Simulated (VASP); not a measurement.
ScAs: single point with PBEsol

The system is ScAs.

```
Sc As
1.0
     0.00000    2.74350    2.74350
     2.74350    0.00000    2.74350
     2.74350    2.74350    0.00000
Sc As
1 1
Direct
  0.00000 0.00000 0.00000
  0.50000 0.50000 0.50000
```

```
Program             : VASP 6.6.1
Task                : single point
Functional          : PBEsol
Potentials or basis : VASP PAW PBE potentials, release 64 (Sc_sv, As)
Cutoff              : 520 eV
k mesh              : 6 × 6 × 6
Occupations         : gaussian, width 0.1 eV
Spin                : no spin polarisation
```

| Quantity | Value |
| --- | --- |
| Pressure | -3.2 GPa |
| Band gap on the k mesh | none (metal or under the smearing width) |

Levels at points of the mesh, in eV from the Fermi level:
```tsv
k point	band 4	band 5	band 6	band 7	band 8	band 9	band 10	band 11	band 12	band 13
(0.00, 0.00, 0.00)	-27.83	-11.35	1.17	1.17	1.17	1.21	1.21	1.21	1.66	1.66
(0.50, 0.00, 0.00)	-27.84	-9.69	-4.59	-1.68	-1.68	2.70	2.70	3.12	4.29	6.31
(0.50, 0.50, 0.00)	-27.86	-9.82	-3.44	-0.70	-0.70	-0.32	2.31	3.11	3.11	3.63
```

Wall time 14 s on 1 thread of Intel(R) Xeon(R) Platinum 8259CL CPU @ 2.50GHz (Skylake/Cascade Lake), with other jobs on the host, peak memory 0.16 GiB.

Caveat: the PAW data sets were made with another functional, which shifts forces and pressure a little.
